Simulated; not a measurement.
**Epitaxial strain in Zr3O: moduli and critical thickness**

Theory: DFT r2SCAN, scalar-relativistic, plane waves, PAW. Run with 500 eV cutoff, 6×6×8 k-mesh, Gaussian smearing of 0.10 eV, no spin polarisation.

Reference structure (relaxed):

```yaml
crystal:
  lattice:
    - [5.65097, 0.00000, 0.00000]
    - [-2.82549, 4.89389, 0.00000]
    - [0.00000, 0.00000, 5.19483]
  atoms:
    - { symbol: Zr, position: [0.00000, 0.66016, 0.50000] }
    - { symbol: Zr, position: [0.00000, 0.33984, 0.00000] }
    - { symbol: Zr, position: [0.66016, 0.66016, 0.00000] }
    - { symbol: Zr, position: [0.66016, 0.00000, 0.50000] }
    - { symbol: Zr, position: [0.33984, 0.33984, 0.50000] }
    - { symbol: Zr, position: [0.33984, 0.00000, 0.00000] }
    - { symbol: O, position: [0.66667, 0.33333, 0.75000] }
    - { symbol: O, position: [0.33333, 0.66667, 0.25000] }
```

The a-b plane is strained alike in both directions, as on a substrate, while c and the atoms relax within the symmetry that the strain leaves. Stress is positive in compression; energies are free energies at the smearing used, per atom. In a metal the modulus and the response of c depend on the k mesh and the smearing, and in simple metals such as Al they can be off by tens of per cent.

| strain (%) | c (Å) | σ in plane (GPa) | ΔE (meV/atom) |
| --- | --- | --- | --- |
| -4.0 | 5.3818 | 10.83 | 47.96 |
| -2.0 | 5.2799 | 5.35 | 11.92 |
| +0.0 | 5.1948 | 0.00 | 0.00 |
| +2.0 | 5.1244 | -5.06 | 11.54 |
| +4.0 | 5.0637 | -9.57 | 44.91 |

Task: Get the biaxial modulus twice, from the stresses and from the energies of the innermost pair.

Result: From stress: M = −Δσ/Δε = (5.35 − (-5.06)) / 0.040 = 260 GPa. Two in-plane directions each store σε/2, so the energy density is Mε²: M = (mean ΔE)/(V ε²) = 11.73 meV / (17.958 Å³ × 0.020²) × 0.16022 GPa Å³/meV = 262 GPa. The two agree.

Task: How well does Mε², with M from the stresses, predict the outermost points?

Result: 46.7 meV predicted against 48.0 computed at -4.0 %; 46.7 meV predicted against 44.9 computed at +4.0 %. The departures hold terms beyond second order and the noise of the energies.

Task: How does c respond, and up to what thickness can a film with 1 % or 2 % misfit stay coherent on a thick substrate?

Result: c answers with ε_c = −0.75 ε. In an isotropic solid that ratio is 2ν/(1 − ν), so ν = r/(2 + r) = 0.27. A film of thickness h stores Mε²h per area, 26.0 mJ/m² per nm at 1 %. The Matthews–Blakeslee balance for pure edge misfit dislocations, h = b/(8πf(1 + ν)) × (ln(h/b) + 1), with b taken as the in-plane vector a = 5.65 Å, solved by iteration, gives 5.9 nm at f = 1 % and 2.0 nm at 2 %. This is an isotropic estimate in which the moduli cancel; the real Burgers vector, glide system, anisotropy and slow kinetics can shift it by a factor of a few, mostly upward.

Wall times with 8 atoms in the input, where recorded: r2SCAN single point, 52 s on 2 threads of AMD EPYC (Zen 3); r2SCAN cell relaxation (4 runs), 2.1 to 2.5 min each on 2 threads of Arm Neoverse V1. Launch command: `dft run input.yaml --threads 2 --pin off --max-ram 5120MiB --backend cpu --events-out ev --progress --plain --runs-dir out`. Each time covers all that its run computed. The hosts were shared, so the times are rough. The program was a development build.
